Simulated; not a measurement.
## How fast does F move in SnS?

All numbers below come from an electronic-structure code, DFT PBE, scalar-relativistic, plane waves, PAW. Run with 420 eV cutoff, 3×3×2 k-mesh, shifted by half a step, Gaussian smearing of 0.02 eV, no spin polarisation.

Host crystal, relaxed:

```xyz
4
Lattice="2.0587 -5.9157 0.0000 2.0587 5.9157 0.0000 0.0000 0.0000 4.1206" Properties=species:S:1:pos:R:3 pbc="T T T"
Sn    2.0587   -4.3946    3.0904
Sn    2.0587    4.3946    1.0301
S     2.0587   -1.7948    3.0904
S     2.0587    1.7948    1.0301
```

In a supercell of 16 host sites with charge -1, interstitial F hops to an equivalent place, moving 2.94 Å. Climbing-image nudged elastic band at fixed cell; the order of the saddle wasn't checked, and the small cell leaves errors of about a tenth of an eV.

```tsv
image	path (Å)	E − E(0) (eV)
0	0.00	0.000
1	1.53	0.034
2	3.06	0.021
3	4.59	0.150
4	5.84	-0.017
5	7.09	0.084
6	8.35	0.000
```

Q: What are the barriers forward and back, and what attempt frequency does the shape suggest?

A: Forward 0.15 eV, back 0.15 eV, the ends being level. For a sinusoidal profile E_b sin²(πx/l), with the F atom alone moving, ν = (1/l)√(E_b/2m) = 2.1×10¹² s⁻¹, within an order of magnitude of the customary 10¹³ s⁻¹; a true prefactor needs the vibrations at the minimum and at the saddle.

Q: With ν = 10¹³ s⁻¹, give the forward jump rate along this one path, the wait 1/k for that jump, the diffusivity D ≈ l²k and the distance √(Dt) covered in an hour at 300, 600 and 1000 K, taking the host as solid throughout.

A: k = ν exp(−E_b/k_BT):
| T (K) | k (1/s) | wait (s) | D (cm²/s) | √(Dt) in 1 h (nm) |
| --- | --- | --- | --- | --- |
| 300 | 3.1×10¹⁰ | 3.3×10⁻¹¹ | 2.6×10⁻⁵ | 3.1×10⁶ |
| 600 | 5.5×10¹¹ | 1.8×10⁻¹² | 4.8×10⁻⁴ | 1.3×10⁷ |
| 1000 | 1.8×10¹² | 5.7×10⁻¹³ | 1.5×10⁻³ | 2.3×10⁷ |

D = l²k holds for six equivalent jumps in three dimensions (z l²k/6) and is a scale otherwise. Long-range transport needs a connected net of such jumps, and traps slow it. D is that of an interstitial already there. An error of 0.1 eV in the barrier changes k by a factor of 48 at 300 K and 3.2 at 1000 K.

Cost: 1 run of about 2.3 core-hours, on Intel Xeon Platinum 8259CL (Skylake/Cascade Lake) (shared hosts).